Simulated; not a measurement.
# BeO: how the settings move a relaxation

How sensitive is a relaxation of BeO to its settings? A reference run comes first, then two runs with altered input.

Computed with an electronic-structure code (reference: DFT, PBEsol, all-electron LAPW, scalar-relativistic, unless a step's input says otherwise).

### 1 The starting structure

Symmetry: P6_3mc, No. 186, hexagonal system. The conventional cell has a = 2.730 Å, b = 2.730 Å, c = 4.434 Å, α = 90.00°, β = 90.00°, γ = 120.00°. Be (site symmetry 3m) has 4 O at 1.67 Å as nearest neighbours. O (site symmetry 3m) has 4 Be at 1.67 Å as nearest neighbours.

Coordinates:

```cif
data_structure
_symmetry_space_group_name_H-M 'P6_3mc'
_symmetry_Int_Tables_number 186
_cell_length_a 2.7297
_cell_length_b 2.7297
_cell_length_c 4.4336
_cell_angle_alpha 90.000
_cell_angle_beta 90.000
_cell_angle_gamma 120.000
_cell_volume 28.61
loop_
_atom_site_label
_atom_site_type_symbol
_atom_site_symmetry_multiplicity
_atom_site_Wyckoff_symbol
_atom_site_fract_x
_atom_site_fract_y
_atom_site_fract_z
_atom_site_occupancy
Be1 Be 2 b 0.33333 0.66667 0.00016 1
O1 O 2 b 0.33333 0.66667 0.37734 1
```

### 2 Reference

File input.yaml:

```yaml
crystal:
  lattice:
    - [2.7297317866, 0.0, 0.0]
    - [-1.3648658933, 2.3640170727, 0.0]
    - [0.0, 0.0, 4.4336046897]
  atoms:
    - { symbol: Be, position: [0.3333333333, 0.6666666667, 0.00016017] }
    - { symbol: Be, position: [0.6666666667, 0.3333333333, 0.50016017] }
    - { symbol: O, position: [0.3333333333, 0.6666666667, 0.37733983] }
    - { symbol: O, position: [0.6666666667, 0.3333333333, 0.87733983] }
kpoints:
  mp_grid: { grid: [10, 10, 6] }
scf:
  occupations: { method: fermi_dirac, width: 0.02 }
hamiltonian:
  xc: pbesol
  pseudopotentials: { kind: all_electron, lapw: { basis_error: 0.001 } }
output:
  forces: true
  stress: true
relax:
  f_tol: 0.005
  max_steps: 80
  cell: {}
```

The run is started by

```
$ dft run input.yaml --threads 2 --pin off --max-ram 8192MiB --backend cpu --events-out ev --progress --plain --runs-dir out
```

The main lines of its log:

```text
[...]
Basis set: ecut = 433.86807410707223 eV, 591 PW (Γ), exchange–correlation at level 2
[...]
k-points: 56 of 600 (time reversal used)
[...]
SCF iter   1: F=—  HF=-4890.736291 eV  |F-HF|=—  |Δ(HF+E_count)|=         —  Δρ=1.22e-1  dr2=3.97e0  ethr=1.65e-2  ⟨swp⟩=2.0  Hψ=6243  notcnv=0
preconditioner: auto → none  [insulator: Δε(μ)=8.592 eV  Ē_g=19.093 eV  σ=0.020 eV  W_gap=1.00  n_scr=2 (ndim 8)  ℏωp=27.8 eV  f_vac=0.000  D(μ)=0.00/eV (n_scr^D=0)  ε∞_Penn≈3.1]
[...]
SCF iter   2: F=—  HF=-4888.970295 eV  |F-HF|=—  |Δ(HF+E_count)|=    1.77e0  Δρ=3.24e-2  dr2=1.77e-1  ethr=7.33e-4  ⟨swp⟩=2.2  Hψ=4916  notcnv=0  defer=1
[...]
relax step   1: F+E_penalty+E_count = -4888.71211592 eV  Δ(F+E_penalty+E_count) = +0.000e0 eV  max|allowed force component| = 2.597e-2 eV/Å  Δτ_max = 0.0000 Å  P = -8.429 GPa  Ω = 28.611 Å³  (6 SCF iters, accepted)
[...]
Basis set: ecut = 439.6757323506578 eV, 591 PW (Γ), exchange–correlation at level 2
[...]
relax step   2: F+E_penalty+E_count = -4888.73520776 eV  Δ(F+E_penalty+E_count) = -2.309e-2 eV  max|allowed force component| = 1.762e-2 eV/Å  Δτ_max = 0.0005 Å  P = -4.584 GPa  Ω = 28.046 Å³  (4 SCF iters, accepted)
[...]
Basis set: ecut = 446.5521078704234 eV, 591 PW (Γ), exchange–correlation at level 2
[...]
relax step   3: F+E_penalty+E_count = -4888.74406908 eV  Δ(F+E_penalty+E_count) = -8.861e-3 eV  max|allowed force component| = 4.124e-3 eV/Å  Δτ_max = 0.0005 Å  P = +0.292 GPa  Ω = 27.400 Å³  (4 SCF iters, accepted)
[...]
Basis set: ecut = 446.14360931224047 eV, 591 PW (Γ), exchange–correlation at level 2
[...]
relax step   4: F+E_penalty+E_count = -4888.74410307 eV  Δ(F+E_penalty+E_count) = -3.399e-5 eV  max|allowed force component| = 3.037e-3 eV/Å  Δτ_max = 0.0001 Å  P = -0.007 GPa  Ω = 27.438 Å³  (3 SCF iters, accepted)
[...]
SCF iter   1: F=—  HF=-4888.744106 eV  |F-HF|=—  |Δ(HF+E_count)|=         —  Δρ=8.95e-6  dr2=1.90e-8  ethr=7.92e-11  ⟨swp⟩=3.3  Hψ=4096  notcnv=0
SCF iter   2: F=-4888.744105 eV  HF=-4888.744105 eV  |F-HF|=2.43e-9  |Δ(HF+E_count)|=   3.76e-7  Δρ=4.68e-6  dr2=5.01e-9  ethr=7.92e-11  ⟨swp⟩=3.0  Hψ=2784  notcnv=0
[...]
relax step   5: F+E_penalty+E_count = -4888.74410512 eV  Δ(F+E_penalty+E_count) = -2.058e-6 eV  max|allowed force component| = 3.041e-3 eV/Å  Δτ_max = 0.0000 Å  P = -0.009 GPa  Ω = 27.438 Å³  stress off target by 1.67e-2 GPa  SCF on the basis re-selected at th
[...]
SCF converged after 2 iterations
Free energy (F): -4888.744105 eV
[...]
E sigma→0 (E₀):  -4888.744105 eV
Fermi energy:    10.010186 eV
[...]
  P = ⅓ Tr σ = -0.0092 GPa (-0.092 kbar)
--- Relaxed structure (4 steps of the walk, 4 accepted, 1 SCFs on fresh bases) ---
[...]
```

It took 25 s on 2 threads of Arm Neoverse V2, shared host; peak memory 0.34 GiB.

### 3 Again, with lower_state_search standard, mixing.algorithm broyden, mixing.beta 0.9, mixing.ndim 16, dr2_threshold 1.0e-05

input.yaml: that of step 2 with these lines changed.

```diff
@@ -14,2 +14,5 @@
   occupations: { method: fermi_dirac, width: 0.02 }
+  lower_state_search: standard
+  mixing: { algorithm: broyden, beta: 0.9, ndim: 16 }
+  convergence: { dr2_threshold: 1.0e-05 }
 hamiltonian:
```

The run is started by

```
$ dft run input.yaml --threads 2 --pin off --max-ram 8192MiB --backend cpu --events-out ev --progress --plain --runs-dir out
```

Output, shortened:

```text
Warning: scf.convergence.dr2_threshold = 1e-5 eV is looser than this run's default, which is 1e-7 eV or tighter. The error in the forces grows as the threshold's square root, so leave the key out unless less accurate forces are enough
Warning: relax.cell: scf.convergence.dr2_threshold = 1e-5 eV is looser than the 1e-7 eV advised for a relaxation that steers and ends on the stress on datasets or a basis made for the crystal, by an estimate of what a threshold leaves in their stress. Set scf.convergence.dr2_threshold to [...]
LAPW: plane waves up to 10.671 Å⁻¹, error target 1.0e-3 eV per atom; small_component_spin mean_spin; Be in spheres of 0.737 Å, 4 of its electrons in bands, Dirac shells []; O in spheres of 0.881 Å, 8 of its electrons in bands, Dirac shells []
[...]
Pseudopotentials: kind: all_electron
Pseudopotential: Be, LAPW, valence charge 4, Koelling and Harmon's equation, gaussian nucleus
Pseudopotential: O, LAPW, valence charge 8, Koelling and Harmon's equation, gaussian nucleus
Functional definition: PBEsol
[...]
Crystal: 4 atoms, lattice volume = 28.611 Å³
Basis set: ecut = 433.86807410707223 eV, 591 PW (Γ), exchange–correlation at level 2
Bands: 16, of which v1, the nominal top of the filled ones, is band 12 counted from 1 (11 counted from 0)
Symmetry: 12 space group operations
Space group: P63mc (ITA 186), of the structure as read, at distance tolerance 3.1e-5 Å
k-points: 56 of 600 (time reversal used)
[...]
SCF iter   1: F=—  HF=-4890.736291 eV  |F-HF|=—  |Δ(HF+E_count)|=         —  Δρ=1.22e-1  dr2=3.97e0  ethr=1.65e-2  ⟨swp⟩=2.0  Hψ=6243  notcnv=0
[...]
--- Search for a lower minimum behind the relaxation: the rows below count on from the relaxation's ---
[...]
SCF iter   5: F=-4888.744108 eV  HF=-4888.744108 eV  |F-HF|=1.22e-7  |Δ(HF+E_count)|=   2.12e-5  Δρ=2.85e-5  dr2=1.33e-7  ethr=4.90e-7  ⟨swp⟩=3.0  Hψ=2731  notcnv=0
[...]
SCF converged after 2 iterations
Stability not checked: this state was not tested for a lower state beside it, because the mixer in use, unlike msr1, does not test its closes by its own steps (another_mixer; see scf.mixing.algorithm and scf.lower_state_search)
Free energy (F): -4888.744107 eV
[...]
E sigma→0 (E₀):  -4888.744107 eV
Fermi energy:    10.011002 eV
[...]
--- Forces (eV/Å), atoms counted from 1 ---
  atom   1  Be    -0.00000000    -0.00000000    -0.00291051
  atom   2  Be     0.00000000     0.00000000    -0.00291051
  atom   3  O      0.00000000    -0.00000000     0.00294015
  atom   4  O      0.00000000     0.00000000     0.00294015
[...]
--- Stress (GPa, compression-positive) ---
       -0.005059      -0.000000      -0.000000
       -0.000000      -0.005059      -0.000000
       -0.000000      -0.000000       0.015319
  P = ⅓ Tr σ = 0.0017 GPa (0.017 kbar)
--- Relaxed structure (4 steps of the walk, 4 accepted, 1 SCFs on fresh bases) ---
  F+E_penalty+E_count = -4888.74410733 eV   max|allowed force component| = 2.925e-3 eV/Å   (the final SCF, on the basis selected at the relaxed cell)
  cell:  # Å, volume = 27.4378 Å³
    - [2.692041975990604, 6.974015920611779e-19, 1.4020746928650622e-18]
    - [-1.346020987995302, 2.331376739261921, -7.010373464325313e-19]
    - [2.2772365270935865e-18, 2.7918254953594532e-34, 4.3717509866398085]
  atoms:
    - { symbol: Be, position: [0.33333333333333337, 0.6666666666666667, -7.925754126173774e-5] }
    - { symbol: Be, position: [0.6666666666666667, 0.33333333333333337, 0.49992074245873824] }
    - { symbol: O, position: [0.33333333333333337, 0.6666666666666667, 0.37757925754126176] }
    - { symbol: O, position: [0.6666666666666667, 0.33333333333333337, 0.8775792575412619] }
```

Run time: 31 s. Hardware: 2 threads of Arm Neoverse V2, shared host; peak memory 0.34 GiB.

Changing the search for lower states, mixing and convergence setting hardly moves the energy: 0.0 meV/atom. Cost: 22 SCF cycles against 19.

### 4 Changing settings: occupations.method cold, occupations.width 0.01

input.yaml: that of step 2 with these lines changed.

```diff
@@ -13,3 +13,3 @@
 scf:
-  occupations: { method: fermi_dirac, width: 0.02 }
+  occupations: { method: cold, width: 0.01 }
 hamiltonian:
```

The run is started by

```
$ dft run input.yaml --threads 2 --pin off --max-ram 8192MiB --backend cpu --events-out ev --progress --plain --runs-dir out
```

Output, shortened:

```text
LAPW: plane waves up to 10.671 Å⁻¹, error target 1.0e-3 eV per atom; small_component_spin mean_spin; Be in spheres of 0.737 Å, 4 of its electrons in bands, Dirac shells []; O in spheres of 0.881 Å, 8 of its electrons in bands, Dirac shells []
[...]
Pseudopotentials: kind: all_electron
Pseudopotential: Be, LAPW, valence charge 4, Koelling and Harmon's equation, gaussian nucleus
Pseudopotential: O, LAPW, valence charge 8, Koelling and Harmon's equation, gaussian nucleus
Functional definition: PBEsol
[...]
Crystal: 4 atoms, lattice volume = 28.611 Å³
Basis set: ecut = 433.86807410707223 eV, 591 PW (Γ), exchange–correlation at level 2
Bands: 16, of which v1, the nominal top of the filled ones, is band 12 counted from 1 (11 counted from 0)
Symmetry: 12 space group operations
Space group: P63mc (ITA 186), of the structure as read, at distance tolerance 3.1e-5 Å
[...]
--- Stress (GPa, compression-positive) ---
       -0.016740       0.000000       0.000000
        0.000000      -0.016740       0.000000
        0.000000       0.000000       0.005871
  P = ⅓ Tr σ = -0.0092 GPa (-0.092 kbar)
--- Relaxed structure (4 steps of the walk, 4 accepted, 1 SCFs on fresh bases) ---
  F+E_penalty+E_count = -4888.74410512 eV   max|allowed force component| = 3.041e-3 eV/Å   (the final SCF, on the basis selected at the relaxed cell)
  cell:  # Å, volume = 27.4380 Å³
    - [2.6920516186377097, 6.972231672472657e-19, 1.4019809470031992e-18]
    - [-1.3460258093188548, 2.3313850900392743, -7.009904735016006e-19]
    - [2.277084265946598e-18, -6.514259489172058e-34, 4.371743553822024]
  atoms:
    - { symbol: Be, position: [0.3333333333333333, 0.6666666666666666, -7.803652961337503e-5] }
    - { symbol: Be, position: [0.6666666666666666, 0.3333333333333333, 0.4999219634703866] }
    - { symbol: O, position: [0.3333333333333333, 0.6666666666666666, 0.37757803652961336] }
    - { symbol: O, position: [0.6666666666666666, 0.3333333333333333, 0.8775780365296133] }
```

Run time: 25 s. Hardware: 2 threads of Arm Neoverse V2, shared host; peak memory 0.35 GiB.

The changed input (smearing) leaves the energy the same to the digits printed.

### 5 All runs together

| run | ending | energy change | pressure (GPa) | gap (eV) | force (eV/Å) | cycles | time |
| --- | --- | --- | --- | --- | --- | --- | --- |
| reference | converged | 0 | 0.0 | 7.52 | 0.00 | 19 | 25 s |
| 1: lower_state_search standard, mixing.algorithm broyden, mixing.beta 0.9, mixing.ndim 16, dr2_threshold 1.0e-05 | converged | 0.0 meV/atom | 0.0 | 7.52 | 0.00 | 22 | 31 s |
| 2: occupations.method cold, occupations.width 0.01 | converged | 0.0 meV/atom (σ→0) | 0.0 | 7.52 | 0.00 | 19 | 25 s |

Of the converged runs whose energies compare with the reference's, none moves it noticeably.
